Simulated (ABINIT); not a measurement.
HgS:

```xyz
2
Lattice="0.0000 2.9259 2.9259 2.9259 0.0000 2.9259 2.9259 2.9259 0.0000" Properties=species:S:1:pos:R:3 pbc="T T T"
Hg    0.0000    0.0000    0.0000
S     4.3888    4.3888    4.3888
```

Measurements of this composition are mostly on another form, of space group No. 152.

Program: ABINIT 10.8.3 (patched build). Alike in all runs: no spin polarisation; cell as given; smearing fermi-dirac 0.05 eV.

Order these runs on this cell by their pressure, lowest first.
A. level BLYP; potentials or basis JTH PAW PBE v2.0; k mesh 8 × 8 × 8; cutoff (eV) 544; fine-grid cutoff 1088.46 eV; mesh quality not flagged
B. level PBEsol; potentials or basis JTH PAW PBE v2.0; k mesh 8 × 8 × 8; cutoff (eV) 544; fine-grid cutoff 1088.46 eV; mesh quality not flagged
C. level r2SCAN; potentials or basis JTH PAW PBE v2.0; k mesh 3 × 3 × 3; cutoff (eV) 653; fine-grid cutoff 1251.72 eV; mesh quality coarse
D. level LDA; potentials or basis JTH PAW LDA v2.0; k mesh 10 × 10 × 10; cutoff (eV) 544; fine-grid cutoff 1088.46 eV; mesh quality not flagged
E. level OLYP; potentials or basis JTH PAW PBE v2.0; k mesh 8 × 8 × 8; cutoff (eV) 544; fine-grid cutoff 1088.46 eV; mesh quality not flagged

D (-1.2 GPa), B (1.0 GPa), C (3.9 GPa), E (5.9 GPa), A (8.6 GPa).

Caveats: some runs use coarse meshes; the PAW data sets were made with another functional, which shifts forces and pressure a little (some runs).

Runs at the PBE level aren't shown here.

Wall time of the runs with 2 atoms in the input: r2SCAN single point, 30 s; BLYP band structure, 76 s; OLYP band structure, 1.7 min; LDA single point, 1.8 min; PBEsol band structure, 2.5 min. They ran on one thread of Arm Neoverse V1 or Intel Xeon 6975P-C (Granite Rapids). Launch command: `abinit run.abi > log 2>&1`. Each time covers all that its run computed. The hosts were shared, so the times are rough.
